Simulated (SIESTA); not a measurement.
The system is TlI.

```
Tl I
1.0
     4.19800    0.00000    0.00000
     0.00000    4.19800    0.00000
     0.00000    0.00000    4.19800
Tl I
1 1
Direct
  0.00000 0.00000 0.00000
  0.50000 0.50000 0.50000
```

Base run:

```yaml
Program: SIESTA 5.4.2
Functional: PBEsol
Potentials_or_basis: PseudoDojo 0.4 standard (PBEsol files)
Basis: DZP (energy shift 0.003 Ry; two zetas on semicore shells)
Grid_cutoff: 500 Ry
Energy_shift: 0.003 Ry
k_mesh: 6 × 6 × 6
Occupations: fermi-dirac, width 0.05 eV
Spin: no spin polarisation
```

Its results: band gap on the k mesh 1.52 eV, indirect (least direct gap 1.94 eV); pressure -0.8 GPa.

**Question.** The run is repeated on the same cell with these changes: functional from PBEsol to BLYP; potentials or basis from PseudoDojo 0.4 standard (PBEsol files) to PseudoDojo 0.4 standard (PBE files). What comes out?

**Answer.** Band gap on the k mesh 1.68 eV, indirect (least direct gap 2.14 eV); pressure 3.6 GPa.

Caveats: spin-orbit coupling is left out, which as a rule narrows the gap of such compounds by several tenths of an eV; the basis of atomic orbitals isn't converged, which shifts pressures, moduli and gaps; the potentials were made for another functional, which shifts forces and pressure (some runs).

Not every run made on this cell is shown here.

Wall time of the runs with 2 atoms in the input: BLYP band structure, 30 s on one thread of Arm Neoverse V2; PBEsol band structure, 34 s on one thread of Arm Neoverse V1. Launch command: `siesta TlI.fdf > TlI.out 2>&1`. This isn't a like-for-like benchmark. The hosts were shared, so the times are rough.
